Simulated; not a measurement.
# CsH (Fm-3m): further runs, part 2 of 2

Earlier steps stand in the parts before.

## 10. Born charges and dielectric tensor, PBE

Input file input.yaml:

```yaml
crystal:
  lattice:
    - [0.0, 3.188, 3.188]
    - [3.188, 0.0, 3.188]
    - [3.188, 3.188, 0.0]
  atoms:
    - { symbol: Cs, position: [0.0, 0.0, 0.0] }
    - { symbol: H, position: [0.5, 0.5, 0.5] }
hamiltonian:
  xc: pbe
  pseudopotentials: { kind: paw }
kpoints:
  mp_grid: { grid: [6, 6, 6] }
scf:
  occupations: { method: fixed }
output:
  eigenvalues: true
dielectric:
  method: response
```

Potentials or basis: built-in PAW.

Command:

```console
dft run input.yaml --threads 2 --pin off --max-ram 5632MiB --backend cpu --events-out ev --progress --plain --runs-dir out
```

The program printed:

```text
Warning: RAYON_NUM_THREADS=2 ignored (pool sized by the plan → 2); use --threads N
Engine: dft, aarch64-unknown-linux-gnu
Pseudopotentials: kind: paw
Pseudopotential: Cs, paw, valence charge 9, recommended cutoff 420 eV (normal), Cs.paw
Pseudopotential: H, paw, valence charge 1, recommended cutoff 420 eV (normal), H.paw
Functional definition: PBE
  parameter kappa = 0.804
  parameter beta = 0.06672455060314922
  exchange = pbe_x(kappa = kappa, mu = beta*pi^2/3)
  correlation = pbe_c(beta = beta)
Crystal: 2 atoms, lattice volume = 64.801 Å³
Basis set: ecut = 420 eV, 1243 PW (Γ), exchange–correlation on 64×64×64 points (8 copies of the dense FFT grid, shifted against one another)
Bands: 9, of which v1, the nominal top of the filled ones, is band 5 counted from 1 (4 counted from 0)
Symmetry: 48 space group operations
k-points: 30 of 216 (irreducible under 8 space group operations, time reversal used)
Non-local potential: Cs, projectors of the file, l = 0: 3, l = 1: 2, l = 2: 2, l = 3: 2
Non-local potential: H, projectors of the file, l = 0: 2, l = 1: 1
PAW form: soft (Blöchl's): semilocal exchange-correlation on the pseudo side does not see the compensation charge
PAW one-centre angular grid: Cs, 194 points (default); XC on 64 Gauss nodes
PAW one-centre angular grid: H, 110 points (default); XC on 64 Gauss nodes
Initial density: superposition of atomic densities (neutral atoms: chi_scale 0, normalization atom), corrected by the library's trained network
Initial wavefunctions: pseudopotential atomic-orbital guess
Functional: x = pbe(κ = 0.804, μ = 0.2195149727645171), c = pbe(β = 0.06672455060314922)
SCF iter   1: F=—  HF=-5686.955629 eV  |F-HF|=—  |Δ(HF+E_count)|=         —  Δρ=4.14e-4  dr2=1.74e-4  ethr=1.77e-3  ⟨swp⟩=4.3  Hψ=1721  notcnv=0  defer=58
preconditioner: auto → none  [insulator: Δε(μ)=2.334 eV  Ē_g=11.467 eV  n_scr=14 (ndim 8)  ℏωp=13.0 eV  f_vac=0.018  ε∞_Penn≈2.3]
SCF iter   2: F=—  HF=-5686.955925 eV  |F-HF|=—  |Δ(HF+E_count)|=   2.96e-4  Δρ=1.91e-4  dr2=1.74e-5  ethr=1.74e-6  ⟨swp⟩=2.0  Hψ=696  notcnv=0  defer=56
SCF iter   3: F=—  HF=-5686.955949 eV  |F-HF|=—  |Δ(HF+E_count)|=   2.39e-5  Δρ=9.15e-5  dr2=3.42e-6  ethr=1.74e-7  ⟨swp⟩=1.8  Hψ=319  notcnv=0  defer=56
SCF iter   4: F=—  HF=-5686.955971 eV  |F-HF|=—  |Δ(HF+E_count)|=   2.19e-5  Δρ=2.26e-5  dr2=4.38e-7  ethr=3.42e-8  ⟨swp⟩=2.0  Hψ=446  notcnv=0  defer=56
SCF iter   5: F=—  HF=-5686.955971 eV  |F-HF|=—  |Δ(HF+E_count)|=   1.46e-7  Δρ=1.47e-5  dr2=1.77e-7  ethr=4.38e-9  ⟨swp⟩=1.2  Hψ=297  notcnv=0  defer=16
SCF iter   6: F=—  HF=-5686.955971 eV  |F-HF|=—  |Δ(HF+E_count)|=   4.51e-8  Δρ=4.23e-6  dr2=1.50e-8  ethr=1.77e-9  ⟨swp⟩=2.0  Hψ=301  notcnv=0  defer=16
SCF iter   7: F=—  HF=-5686.955971 eV  |F-HF|=—  |Δ(HF+E_count)|=   3.01e-9  Δρ=8.83e-7  dr2=6.70e-10  ethr=1.50e-10  ⟨swp⟩=2.8  Hψ=389  notcnv=0  defer=16
SCF iter   8: F=-5686.955971 eV  HF=-5686.955971 eV  |F-HF|=2.00e-11  |Δ(HF+E_count)|=  1.51e-10  Δρ=1.96e-7  dr2=3.18e-11  ethr=1.00e-12  ⟨swp⟩=5.1  Hψ=1310  notcnv=0
SCF 1 converged in 8 iterations: F = -5686.955971 eV  dr2 = 3.18e-11
NSCF: frozen V_eff on 2 k-points
DFPT response loops at Γ: preconditioner auto → none (the input reference at scf.mixing.eps_inf says where Resta's filter doesn't serve); β = 0.50; Broyden in place of MSR1
── the response to a field inside a basis, on 6×6×6 k-points: an SCF that follows is theirs, and a resumed run solves both again ──
Bands: 6, of which v1, the nominal top of the filled ones, is band 5 counted from 1 (4 counted from 0)
k-points: 28 of 216 (irreducible under 12 space group operations)
Initial density: handed on by an earlier stage of this run
Initial wavefunctions: pseudopotential atomic-orbital guess (no wavefunctions were taken with the density)
Eigensolver: Dense (28 Hₖ)
SCF iter   1: F=—  HF=-5686.955813 eV  |F-HF|=—  |Δ(HF+E_count)|=         —  Δρ=1.50e-4  dr2=2.51e-6  ethr=1.00e-1
preconditioner: auto → none  [insulator: Δε(μ)=2.571 eV  Ē_g=9.794 eV  n_scr=14 (ndim 8)  ℏωp=13.0 eV  f_vac=0.019  ε∞_Penn≈2.8]
SCF iter   2: F=—  HF=-5686.955817 eV  |F-HF|=—  |Δ(HF+E_count)|=   3.80e-6  Δρ=7.46e-5  dr2=5.93e-7  ethr=2.51e-8
SCF iter   3: F=-5686.955818 eV  HF=-5686.955818 eV  |F-HF|=7.47e-10  |Δ(HF+E_count)|=   1.50e-6  Δρ=7.71e-6  dr2=1.60e-8  ethr=5.93e-9
SCF 1 converged in 3 iterations: F = -5686.955818 eV  dr2 = 1.60e-8
DFPT response loops at Γ: mixed as the last ones told, above
SCF converged after 8 iterations
Free energy (F): -5686.955971 eV
Harris-Foulkes:  -5686.955971 eV  (|F-HF|=2.00e-11)
Internal energy: -5686.955971 eV  (E = F + TS)
E sigma→0 (E₀):  -5686.955971 eV
Fermi energy:    3.282235 eV
--- Per-component energies (eV) ---
  E_band       = -60.421987
  E_kinetic    = 155.419467
  E_local      = -265.260348  (includes V_loc(G=0)·N_el)
  E_nonlocal   = 31.407278
  E_hartree    = 88.754380
  E_xc         = -183.468180
  E_vxc        = -138.256924  (∫ρ·V_xc dr)
  E_paw        = -5067.122743  (= ΣΔE_a)
  E_vpaw       = -21.239054  (= ΣTr[D̂ρ^β])
  E_aug_tail   = -0.001096  (compensation charges beyond the density's cutoff)
  E_ewald      = -446.684729
  E_smearing   = -0.000000  (= −TS)
  E_closure    = -0.000000  (closes the sum)
  Σ components = -5686.955971   (vs F -5686.955971, Δ=0.00e0)
--- Band table (eV; the first three rows and the last of 30) ---
  k-point 0: bands = ["-18.1292", "-4.5958", "-4.5958", "-4.5958", "1.5933", "8.5223", "8.5223", "8.5223", "9.1769"]
  k-point 1: bands = ["-18.1102", "-4.8279", "-4.6193", "-4.6193", "1.9912", "7.6678", "8.6613", "8.6613", "9.0045"]
  k-point 2: bands = ["-18.0717", "-5.2381", "-4.6653", "-4.6653", "2.8040", "6.2791", "8.3192", "8.3192", "9.6072"]
  k-point 29: bands = ["-18.0274", "-5.1975", "-4.9802", "-4.8970", "2.4531", "6.9834", "8.1609", "8.9217", "11.5570"]
--- Dielectric response (ions clamped): 3 representative field directions + reference, inside a basis on a mesh of 216 k-points (Σ response iterations 15) ---
  ε∞ (high-frequency dielectric tensor):
        3.063277     0.000000    -0.000000
        0.000000     3.063277     0.000000
       -0.000000     0.000000     3.063277
  Born effective charges Z* (e; rows j = field, columns β = displacement):
    site 0:
         1.12944    0.00000   -0.00000
         0.00000    1.12944    0.00000
        -0.00000   -0.00000    1.12944
    site 1:
        -1.12944   -0.00000    0.00000
        -0.00000   -1.12944   -0.00000
         0.00000    0.00000   -1.12944
  Z* charge neutrality: 5.350e-4 e pre-enforcement
  solved inside a basis spanned on kpoints, on 6×6×6 k-points, its susceptibility summed on 10×10×10: ε∞ is read to err by 6.5e-3, Z* by 9.8e-3 e (field_mesh: kpoints solves on kpoints); Z* is corrected for what the basis lacks
```

Run time: 7.5 s. Hardware: 2 threads of Arm Neoverse V2, shared host; peak memory 0.38 GiB.

Results:

```yaml
Free_energy: -5686.9560 eV
Band_gap_on_the_k_mesh: 2.33 eV, direct
Electronic_dielectric_tensor_diagonal: 3.06
Born_charges_mean_of_the_diagonal: Cs +1.13; H -1.13 e
```

Electronic dielectric tensor:
```
3.06 0.00 0.00
0.00 3.06 0.00
0.00 0.00 3.06
```

Born effective charge tensors (e):
atom 1, Cs
```
1.13 0.00 0.00
0.00 1.13 0.00
0.00 0.00 1.13
```
atom 2, H
```
-1.13  0.00  0.00
 0.00 -1.13  0.00
 0.00  0.00 -1.13
```

Caveat: spin-orbit coupling is left out, which moves the levels of the heavy elements.
